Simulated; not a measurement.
Runs of the program on Bi2TeSe2 (Skippenite). The structure is trigonal, space group R-3m (No. 166). Conventional cell: a = 4.183 Å, b = 4.183 Å, c = 29.137 Å, α = 90.00°, β = 90.00°, γ = 120.00°. Bi (site symmetry 3m) is surrounded by 3 Se at 2.93 Å and 3 Te at 3.06 Å. Te (site symmetry -3m) has 6 Bi at 3.06 Å as nearest neighbours. Se (site symmetry 3m) is surrounded by 3 Bi at 2.93 Å.

```tsv
task	level	potentials or basis	k mesh	cutoff (eV)	smearing	basis error allowed	mesh quality	gap on the mesh (eV)	pressure (GPa)	V0 of scaled cells (Å³/atom)	B0 (GPa)	largest force (eV/Å)
band structure	PBEsol	all-electron LAPW, scalar-relativistic	7 × 7 × 7	192	fermi-dirac 0.05 eV	0.002 eV/atom	not flagged	0.43	1.9	-	-	1.79
phonons	PBE	all-electron LAPW, scalar-relativistic	7 × 7 × 7	209	fermi-dirac 0.05 eV	0.002 eV/atom	not flagged	0.49	-	-	-	1.85
equation of state	PBEsol	all-electron LAPW, scalar-relativistic	7 × 7 × 7	-	fermi-dirac 0.05 eV	0.002 eV/atom	not flagged	-	-	30.33	59	-
band structure	PBE	all-electron LAPW, scalar-relativistic	7 × 7 × 7	192	fermi-dirac 0.05 eV	0.002 eV/atom	not flagged	0.49	4.7	-	-	1.85
band structure	LDA	all-electron LAPW, scalar-relativistic	7 × 7 × 7	192	fermi-dirac 0.05 eV	0.002 eV/atom	not flagged	0.39	0.4	-	-	1.78
equation of state	LDA	all-electron LAPW, scalar-relativistic	7 × 7 × 7	-	fermi-dirac 0.05 eV	0.002 eV/atom	not flagged	-	-	29.64	62	-
single point	PBE	all-electron LAPW, scalar-relativistic	4 × 4 × 4	192	fermi-dirac 0.03 eV	0.002 eV/atom	coarse	0.50	4.6	-	-	(b)
band structure	r2SCAN	all-electron LAPW, scalar-relativistic	7 × 7 × 7	192	fermi-dirac 0.05 eV	0.002 eV/atom	not flagged	(a)	3.8	-	-	2.04
dielectric tensor	PBE	all-electron PAW datasets made for the crystal	7 × 7 × 7	270	fixed	-	not flagged	0.49	-	-	-	-
```

Alike in all rows: no spin polarisation; cell as given.

Problem. Estimate the missing entries.

Solution. (a) 0.76; (b) 1.86.

Caveats: some runs use coarse meshes; spin-orbit coupling is left out, which as a rule narrows the gap of such compounds by several tenths of an eV (some runs); forces of over 1 eV/Å show positions far from the minimum, so gaps and moduli don't describe the material at rest (some runs); an odd mesh through Γ misses points on the zone boundary, where band edges often lie (some runs); the cell was scaled at fixed shape and fractional positions, which overstates the stiffness of a crystal with free parameters, most of all of layers and chains (some runs); spin-orbit coupling is left out, which moves the levels of the heavy elements (some runs).

A k mesh can miss the band edges, and the runs leave out spin-orbit coupling on Bi, Se, Te.

The runs don't all hold the same shells in valence.

Cost: 9 timed runs behind this needed 13 s to 11 min of wall time each (median 46 s), on 4 threads of Intel Xeon at 2.7 GHz. Of these: PBE single point (5 atoms), 13 s; LDA band structure (5 atoms), 33 s; PBEsol band structure (5 atoms), 41 s; PBE band structure (5 atoms), 46 s; PBEsol equation of state (5 atoms), 4 min; PBE phonon run, 11 min. Launch command of the longest: `dft run input.yaml --threads 4 --pin off --max-ram 12288MiB --backend cpu --events-out ev --progress --plain --runs-dir out`. The times give a sense of scale, and aren't a controlled comparison. The hosts were shared with other jobs. The program was a development build.
